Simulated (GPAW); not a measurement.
# AlAs (F-43m) in GPAW: notebook

Aim: see how the results for AlAs move with the level of theory and the settings. Levels: LDA, PBEint, revTPSS, BP86. Tasks: band structure.

Program: GPAW 26.7.0. These are calculated values, not measurements. Logs are shortened: lines on timing, memory, paths and dates and some standing lists are left out, and cuts for length are marked. The log counts tension as positive stress, the text compression.

### 1 Starting point

It takes space group F-43m (No. 216, cubic). Conventional cell: a = 5.661 Å, b = 5.661 Å, c = 5.661 Å, α = 90.00°, β = 90.00°, γ = 90.00°. As (site symmetry -43m) has 4 Al at 2.45 Å as nearest neighbours. Around Al (site symmetry -43m) lie 4 As at 2.45 Å.

### 2 Band structure, LDA, non-collinear spin, zero start, spin-orbit coupling

Input file run.py:

```python
from ase.dft.bandgap import bandgap
from ase.io import read, write
from gpaw import GPAW, PW

atoms = read('AlAs.xyz')

calc = GPAW(mode=PW(600),
            xc='LDA',
            kpts={'size': (4, 4, 4), 'gamma': True},
            occupations={'name': 'fermi-dirac', 'width': 0.05},
            magmoms=[[0.0, 0.0, 0.0], [0.0, 0.0, 0.0]],
            soc=True,
            symmetry='off',
            nbands=18,
            convergence={'density': 1e-05, 'energy': 1e-05},
            maxiter=150,
            txt='gpaw.txt')
atoms.calc = calc
energy = atoms.get_potential_energy()
forces = atoms.get_forces()
calc.write('gs.gpw')
write('result.traj', atoms)
print(f'Energy: {energy:.6f} eV')
print('Forces (eV/A):')
print(forces.round(4))
print('Moments:')
print(calc.get_non_collinear_magnetic_moments().round(3))
print('Fermi level:', round(calc.get_fermi_level(), 4), 'eV')
print(f'Gap: {bandgap(calc)[0]:.4f} eV, direct: {bandgap(calc, direct=True)[0]:.4f} eV')

path = atoms.cell.bandpath('GXWKGLUWLK,UX', npoints=60, eps=1e-4)
bs_calc = calc.fixed_density(kpts=path, symmetry='off', nbands=38,
                             convergence={'bands': 'CBM+6.0', 'eigenstates': 1e-6}, txt='bands.txt')
bs = bs_calc.band_structure()
bs.write('bs.json')
print(f'Gap on the path: {bandgap(bs_calc)[0]:.4f} eV')
```

Input file AlAs.xyz:

```xyz
2
Lattice="0.0000000000 2.8304000000 2.8304000000 2.8304000000 0.0000000000 2.8304000000 2.8304000000 2.8304000000 0.0000000000" Properties=species:S:1:pos:R:3 pbc="T T T"
As     4.2456000000      4.2456000000      4.2456000000
Al     0.0000000000      0.0000000000      0.0000000000
```

Potentials or basis: the program's PAW data sets (release 1.2.1) made for this functional, pw.

On the command line:

```console
OMP_NUM_THREADS=1 python run.py
```

gpaw.txt:

```text
__  _  _
 | _ |_)|_||  |
 |__||  | ||/\| - 26.7.0

Input parameters:
  mode=PW(ecut=600.0),
  convergence={'density': 1e-05, 'energy': 1e-05},
  kpts=MonkhorstPack(size=(4, 4, 4), gamma=True),
  magmoms=array([[0., 0., 0.],
         [0., 0., 0.]]),
  maxiter=150,
  nbands=18,
  occupations=Occupations(name='fermi-dirac', width=0.05),
  soc=True,
  symmetry=Symmetry(point_group=False, time_reversal=False),
  xc=XC(name='LDA')

Diagonalizing LCAO Hamiltonian
Converting LCAO to pw mode

                    As

       Al

Atoms  # Å, Bohr magnetons
|   | symbol |        x |        y |        z |    initial magnetic moments |
|---|--------|----------|----------|----------|-----------------------------|
| 0 |     As | 4.245600 | 4.245600 | 4.245600 | ( 0.0000,  0.0000,  0.0000) |
| 1 |     Al | 0.000000 | 0.000000 | 0.000000 | ( 0.0000,  0.0000,  0.0000) |

Unit cell  # Å
| periodic |        x |        y |        z |  lengths |    angles |
|----------|----------|----------|----------|----------|-----------|
|      yes | 0.000000 | 2.830400 | 2.830400 | 4.002790 | 60.000000 |
|      yes | 2.830400 | 0.000000 | 2.830400 | 4.002790 | 60.000000 |
|      yes | 2.830400 | 2.830400 | 0.000000 | 4.002790 | 60.000000 |

Number of symmetries: 1
Symmetry operations  # r_c * U_cc + t_c -> r_c
|   | kind |            matrix            |
|---|------|------------------------------|
| 0 |  E   |  1, 0, 0,  0, 1, 0,  0, 0, 1 |

BZ-sampling:
  Number of BZ points: 64
  Number of IBZ points: 64

  Monkhorst-Pack size: [4, 4, 4]
  Monkhorst-Pack shift: [0.125, 0.125, 0.125]

K-points  # in reciprocal-cell coordinates
|     |                                coordinates |     weight |
|-----|--------------------------------------------|------------|
|   0 | ( -0.25000000,  -0.25000000,  -0.25000000) | 0.01562500 |
|   1 | ( -0.25000000,  -0.25000000,   0.00000000) | 0.01562500 |
|   2 | ( -0.25000000,  -0.25000000,   0.25000000) | 0.01562500 |
|   3 | ( -0.25000000,  -0.25000000,   0.50000000) | 0.01562500 |
|   4 | ( -0.25000000,   0.00000000,  -0.25000000) | 0.01562500 |
|   5 | ( -0.25000000,   0.00000000,   0.00000000) | 0.01562500 |
|   6 | ( -0.25000000,   0.00000000,   0.25000000) | 0.01562500 |
|   7 | ( -0.25000000,   0.00000000,   0.50000000) | 0.01562500 |
|   8 | ( -0.25000000,   0.25000000,  -0.25000000) | 0.01562500 |
|   9 | ( -0.25000000,   0.25000000,   0.00000000) | 0.01562500 |
| ... |                                            |            |
|  63 | (  0.50000000,   0.50000000,   0.50000000) | 0.01562500 |

Plane wave coefficients: 1540
Cutoff: 600.0 eV

Spin-components: 4 (non-collinear spins)
Bands:           36
Projectors:      10
Spin-degeneracy: 1
Datatype:        complex128

Parallelization:
  kpt:    1
  domain: 1
  band:   1

Density:
  Valence electrons: 8.0
  Components: 4
  Grid points: [24 24 24]
  Charge: 0.0  # |e|

Potential:
  Grid points: [24 24 24]

species:
  As:
    name:    Arsenic
    Z:       33.0
    valence: 5
    core:    28
    charge:  0.0  # [|e|]
    compensation charges:
      type: gauss
      rc: 0.33  # [Å]
      lmax: 2
    cutoffs:
      filter: 1.87  # [Å]
      core: 2.96  # [Å]
    projectors
    | kind |    occ | energy [eV] | rcut [Å] |
    |------|--------|-------------|----------|
    |   4s |  2.000 |     -14.691 |    1.058 |
    |   4p |  3.000 |      -5.342 |    1.058 |
    |    s |        |      12.520 |    1.058 |
    |    p |        |      21.869 |    1.058 |
    |    d |        |       0.000 |    1.058 |

    Using partial waves for As as LCAO basis

  Al:
    name:    Aluminium
    Z:       13.0
    valence: 3
    core:    10
    charge:  0.0  # [|e|]
    compensation charges:
      type: gauss
      rc: 0.34  # [Å]
      lmax: 2
    cutoffs:
      filter: 1.91  # [Å]
      core: 2.36  # [Å]
    projectors
    | kind |    occ | energy [eV] | rcut [Å] |
    |------|--------|-------------|----------|
    |   3s |  2.000 |      -7.830 |    1.085 |
    |   3p |  1.000 |      -2.783 |    1.085 |
    |    s |        |      19.382 |    1.085 |
    |    p |        |      24.428 |    1.085 |
    |    d |        |       0.000 |    1.085 |

    Using partial waves for Al as LCAO basis

Reference energy: -67998.329131  # eV

eigensolver:
  PPCG
  Converge bands: occupied
  niter=2

density mixing:
  MSR1-Mixer
  Pratt-step length: 0.05
  Maximum mixing coefficient: 0.75
  Old densities: 10
  SVD Regularization: 0.005
  Good broyden scale: 1.0
  Trust region scale: 1.0
  Backstep threshold: 4.0
  History deletion threshold: 6.0
  Fourier metric: weight=20.0, sigma=0.015

occupation numbers:
  Fermi-Dirac:
    width: 0.0500  # eV

poisson solver:
  ecut: 4800.0  # eV

xc functional:
  name: None

convergence criteria:
- Maximum integral of absolute [dens]ity change: 1e-05 electrons / valence electron
- Maximum [total energy] change in last 3 cyles: 1e-05 eV / valence electron
- Maximum integral of absolute [eigenst]ate change: 4e-08 eV^2 / valence electron
maximum number of iterations: 150

SCF iterations
|iter     | |      energy | eigst |  dens |
|---------|-|-------------|-------|-------|
|iter:   1| |  -10.612632 | +0.25 |       | +0.0,+0.0,+0.0|
|iter:   2| |  -10.593773 | -2.41 | -0.80 | +0.0,+0.0,-0.0|
|iter:   3| |  -10.396066 | -2.30 | -0.83 | -0.0,-0.0,+0.0|
|iter:   4| |  -10.395113 | -4.34 | -1.56 | -0.0,-0.0,+0.0|
|iter:   5| |  -10.394948 | -5.44 | -2.02 | -0.0,+0.0,+0.0|
|iter:   6| |  -10.394945 | -6.81 | -2.90 | -0.0,+0.0,+0.0|
|iter:   7| |  -10.394945c| -7.87c| -3.37 | -0.0,+0.0,+0.0|
|iter:   8| |  -10.394945c| -7.79c| -3.87 | -0.0,+0.0,+0.0|
|iter:   9| |  -10.394945c| -8.83c| -4.66 | -0.0,+0.0,+0.0|
|iter:  10| |  -10.394945c| -9.69c| -5.13c| -0.0,+0.0,+0.0|

Converged in 10 steps
Energy contributions relative to reference atoms: (reference = -67998.329131)

Energy contributions:
  Kinetic:          19.979039
  Coulomb:         -17.651361
  Zero:             -0.006577
  External:          0.000000
  Xc:              -12.688247
  Entropy:          -0.000001
  Spinorbit:        -0.027800
  ----------------------------
  Free energy:     -10.394946
  Extrapolated:    -10.394945

dipole moment: (-6.468981, -6.468981, -6.468981)  # |e|*Ang

Total magnetic moment: (-0.000000, 0.000000, 0.000000)

Local magnetic moments
|         x |         y |         z |
|-----------|-----------|-----------|
|  0.000000 |  0.000000 |  0.000000 |  # As   0
| -0.000000 | -0.000000 | -0.000000 |  # Al   1

Fermi level: 4.804
Eigenvalues  # (at kpt = [-0.250, -0.250, -0.250])
| band index |      eig [eV] | occ [0-1] |
|------------|---------------|-----------|
|          0 |        -7.222 |     1.000 |
|          1 |        -7.222 |     1.000 |
|          2 |         0.673 |     1.000 |
|          3 |         0.673 |     1.000 |
|          4 |         3.529 |     1.000 |
|          5 |         3.529 |     1.000 |
[... 8 lines left out ...]
|         14 |        10.433 |     0.000 |
|         15 |        10.433 |     0.000 |
|        ... |               |           |
|         35 |        23.333 |     0.000 |

Gap: 1.199 eV
Transition (v -> c):
  (s=0, k=21, n=7, [0.00, 0.00, 0.00]) -> (s=0, k=55, n=8, [0.50, 0.00, 0.50])
Direct/indirect transitions are different
Direct gap: 1.749 eV
Transition at: (s=0, k=21, n=7, [0.00, 0.00, 0.00])

Forces  # eV/Ang
|       x |        y |        z |
|---------|----------|----------|
| 0.00000 |  0.00000 | -0.00000 |  # As   0
| 0.00000 | -0.00000 |  0.00000 |  # Al   1

# Writing to gs.gpw (mode='')
```

stdout:

```text
Energy: -10.394945 eV
Forces (eV/A):
[[ 0.  0. -0.]
 [ 0. -0.  0.]]
Moments:
[[ 0.  0.  0.]
 [-0. -0. -0.]]
Fermi level: 4.8039 eV
Gap: 1.1991 eV, direct: 1.7486 eV
Gap on the path: 1.1991 eV
```

Wall time 6.1 min (1 thread of Intel Xeon Platinum 8488C (Sapphire Rapids), shared host); peak memory 0.55 GiB.

Results:

```
Free energy             : -10.3949 eV
Band gap on the k mesh  : 1.20 eV, indirect (least direct gap 1.75 eV)
Band gap along the path : 1.20 eV, indirect (least direct gap 1.75 eV)
Net moment              : 0.00 μB per cell
```

Levels at the corners of the path, in eV from the valence-band top:
| point | band 5 | band 6 | band 7 | band 8 | band 9 | band 10 | band 11 | band 12 |
| --- | --- | --- | --- | --- | --- | --- | --- | --- |
| Γ | 0.00 | 0.00 | 0.00 | 0.00 | 1.75 | 1.75 | 4.10 | 4.10 |
| X | -2.36 | -2.36 | -2.23 | -2.23 | 1.20 | 1.20 | 2.07 | 2.07 |
| W | -3.40 | -3.26 | -2.96 | -2.96 | 4.12 | 4.13 | 5.40 | 5.49 |
| K | -3.61 | -3.52 | -1.92 | -1.92 | 2.00 | 2.01 | 4.74 | 4.80 |
| Γ | 0.00 | 0.00 | 0.00 | 0.00 | 1.75 | 1.75 | 4.10 | 4.10 |
| L | -1.03 | -1.03 | -0.84 | -0.84 | 1.89 | 1.89 | 4.50 | 4.50 |
| U | -3.61 | -3.52 | -1.92 | -1.92 | 2.00 | 2.01 | 4.74 | 4.80 |
| W | -3.40 | -3.26 | -2.96 | -2.96 | 4.12 | 4.13 | 5.40 | 5.49 |
| L | -1.03 | -1.03 | -0.84 | -0.84 | 1.89 | 1.89 | 4.50 | 4.50 |
| K | -3.61 | -3.52 | -1.92 | -1.92 | 2.00 | 2.01 | 4.74 | 4.80 |
| U | -3.61 | -3.52 | -1.92 | -1.92 | 2.00 | 2.01 | 4.74 | 4.80 |
| X | -2.36 | -2.36 | -2.23 | -2.23 | 1.20 | 1.20 | 2.07 | 2.07 |

Moments on the atoms (μB; x, y, z):
```
As  0.00 0.00 0.00
Al  0.00 0.00 0.00
```

Caveat: the k mesh is coarse (spacing up to 0.48 Å⁻¹), so the values aren't converged; this program's spin-orbit splittings come out too wide for heavy elements.

[end of part 1 of 3]
